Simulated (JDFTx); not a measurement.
The system is TaCuN2.

```xyz
4
Lattice="1.5680 0.9053 5.8127 -1.5680 0.9053 5.8127 0.0000 -1.8106 5.8127" Properties=species:S:1:pos:R:3 pbc="T T T"
Ta    0.0000    0.0000    8.7190
Cu    0.0000    0.0000    0.0000
N     0.0000    0.0000   15.3629
N     0.0000    0.0000    2.0751
```

Base run:

```yaml
Program: JDFTx 1.7.0 (patched build)
Functional: PBEsol
Potentials_or_basis: PseudoDojo-SR-PBEsol-0.4.1-standard with smoothed tails
Cutoff: 1252 eV
Density_cutoff: 10014 eV
k_mesh: 6 × 6 × 6
Occupations: fermi-dirac, width 0.05 eV
Spin: no spin polarisation
```

Its results: band gap on the k mesh 0.91 eV, indirect (least direct gap 1.41 eV); pressure 16.7 GPa; largest force 6.334 eV/Å.

Task: The run is repeated on the same cell with these changes: functional from PBEsol to LDA; potentials or basis from PseudoDojo-SR-PBEsol-0.4.1-standard with smoothed tails to PseudoDojo-SR-LDA-0.4.1-standard with smoothed tails; cutoff from 1252 eV to 1143 eV; density cutoff from 10014 eV to 9143 eV. What comes out?

Result: Band gap on the k mesh 0.90 eV, indirect (least direct gap 1.43 eV); pressure 10.2 GPa; largest force 6.159 eV/Å.

Caveats: spin-orbit coupling is left out, which moves the levels of the heavy elements; forces of over 1 eV/Å show positions far from the minimum, so gaps and moduli don't describe the material at rest; so large a pressure means that the cell lies far from this level's equilibrium, or that cutoff or potentials fall short (some runs); the cutoff is short for these files and lowers the pressure by up to 1 GPa (some runs).

A k mesh can miss the band edges.

Wall time of the runs with 4 atoms in the input: LDA single point, 5.9 min on one thread of Intel Xeon 6975P-C (Granite Rapids); PBEsol single point, 11 min on one thread of Arm Neoverse V2. Launch command: `jdftx -c 1 -i TaCuN2.in -o TaCuN2.out`. This isn't a like-for-like benchmark. The hosts were shared with other jobs, which can slow a run.
